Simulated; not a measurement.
## GdZr (P-6m2): couplings from the magnetic force theorem

```
Gd Zr
1.0
     0.00000    0.00000    5.44617
     3.39391    0.00000    0.00000
     0.00000    5.87842    0.00000
Gd Zr
2 2
Direct
  0.50000 0.50000 0.16667
  0.50000 0.00000 0.66667
  0.00000 0.00000 0.33333
  0.00000 0.50000 0.83333
```

The geometry is a structure from the Materials Project, repeated to hold the magnetic orders, held fixed and not relaxed.

Settings: LDA, 6×9×5 k mesh, Fermi–Dirac smearing of 0.025 eV. PAW means the program on its default frozen-core files. Site moments are integrated in spheres about the atoms. Start moments (μB): Gd1 7.1, Gd2 -7.1.

Site moments (μB): Gd1 7.09, Gd2 -7.09, Zr3 -0.01, Zr4 0.01. Cell moment 0.00 μB.

Couplings come from the force theorem (directions of the magnetic atoms constrained, all else relaxed) on a 6×9×5 mesh, with E = −Σ J e_i·e_j over ordered pairs of unit vectors, so positive J favours parallel moments.

| pair | count | J PAW (meV) |
| --- | --- | --- |
| Gd1–Gd at 3.39 Å, set 1 | 2 | -0.85 |
| Gd1–Gd at 3.39 Å, set 2 | 4 | -0.79 |
| Gd1–Gd at 5.45 Å | 2 | +1.68 |
| Gd1–Gd at 5.88 Å, set 1 | 2 | -0.01 |
| Gd1–Gd at 5.88 Å, set 2 | 4 | +0.17 |
| Gd1–Gd at 6.42 Å, set 1 | 4 | +0.42 |
| Gd1–Gd at 6.42 Å, set 2 | 8 | +0.48 |
| Gd1–Gd at 6.79 Å, set 1 | 2 | +0.18 |
| Gd1–Gd at 6.79 Å, set 2 | 4 | +0.14 |
| Gd1–Gd at 8.01 Å, set 1 | 4 | -0.09 |
| Gd1–Gd at 8.01 Å, set 2 | 8 | +0.01 |
| Gd1–Gd at 8.70 Å, set 1 | 4 | -0.02 |
| Gd1–Gd at 8.70 Å, set 2 | 8 | +0.03 |

Pairs at one distance with different couplings are listed as sets.

The program reports that this state isn't the lowest of its own couplings. The gain of the softest rotation is smaller than what its band sum leaves out of a whole turn, though, so more bands could change its sign.

The couplings come from one mesh, and their convergence in k wasn't tested.

The PAW files were made with PBE; the program remakes their cores once for the run's functional and then keeps them frozen. Without U a semilocal functional puts the f levels too near the Fermi level, which can change moments and the order of magnetic states; site and cell moments are spin moments. The runs typed with the search for lower states off end where their start leads. Spin–orbit coupling is left out although heavy atoms are present. With open f shells a run can end in a state that isn't the lowest. These are results for the start and cell typed. The real compound can order otherwise, in a larger cell, or not at all, since semilocal functionals at zero temperature often overstate magnetism.

Cost: the run behind this (4 atoms in its input) took 8.2 min (wall time) on 2 threads of Arm Neoverse V2, with a peak memory of 2.7 GiB. Command: `dft run input.yaml --threads 2 --pin off --max-ram 6144MiB --backend cpu --events-out ev --progress --plain --runs-dir out`. The host was shared with other jobs. The program was a development build.
